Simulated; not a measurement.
**What a change of settings does to a run on Na$_{2}$Te**

Structure from Materials Project entry mp-2784 (possibly hypothetical), not relaxed further.

First run: DFT, LDA, all-electron LAPW, scalar-relativistic.

Command: `dft run input.yaml --threads 1 --pin off --max-ram 4096MiB --backend cpu --events-out ev --progress --plain --runs-dir out` The run took about 20 s on 1 thread of a shared machine.

```yaml
crystal:
  lattice:
    - [0.0, 3.6329792334, 3.6329792334]
    - [3.6329792334, 0.0, 3.6329792334]
    - [3.6329792334, 3.6329792334, 0.0]
  atoms:
    - { symbol: Na, position: [0.25, 0.25, 0.25] }
    - { symbol: Na, position: [0.75, 0.75, 0.75] }
    - { symbol: Te, position: [0.0, 0.0, 0.0] }
kpoints:
  mp_grid: { grid: [7, 7, 7] }
  band_path:
    path:
      - [0.0, 0.0, 0.0]
      - [0.5, 0.0, 0.5]
      - [0.625, 0.25, 0.625]
      - [0.375, 0.375, 0.75]
      - [0.0, 0.0, 0.0]
      - [0.5, 0.5, 0.5]
      - [0.5, 0.25, 0.75]
      - [0.5, 0.0, 0.5]
    npoints: 8
scf:
  occupations: { method: fermi_dirac, width: 0.01 }
hamiltonian:
  xc: lda
  pseudopotentials: { kind: all_electron, lapw: { basis_error: 0.001 } }
output:
  forces: true
  stress: true
  eigenvalues: true
  fatbands: true
  populations: true
  dos: { projected: true, de: 0.2, e_range: [-14, 8] }
```

Result: converged; pressure -1.28 GPa; gap on the k mesh 1.89 eV (the mesh can miss the band edges); 7 SCF iterations.

Spin–orbit coupling is left out, though it moves levels of the heavy atoms by tenths of an eV or more.

A second input differs as follows:

```diff
@@ -22,5 +22,5 @@
     npoints: 8
 scf:
-  occupations: { method: fermi_dirac, width: 0.01 }
+  max_iter: 75
 hamiltonian:
   xc: lda
@@ -30,6 +30,4 @@
   stress: true
   eigenvalues: true
-  fatbands: true
   populations: true
-  dos: { projected: true, de: 0.2, e_range: [-14, 8] }
```

Problem. What is wrong with it, and what does the program do?

Solution. The fault is no occupation method. The run refused before any iteration. The log ends:
```
Error: YAML parse error: `scf.occupations.method` is required: fixed only where the cell keeps a band gap throughout the run, explicit beside scf.occupations.values (under evaluate: without them), else a smearing such as fermi_dirac (scf.occupations.width is optional; its entry in the input reference gives the default)
```
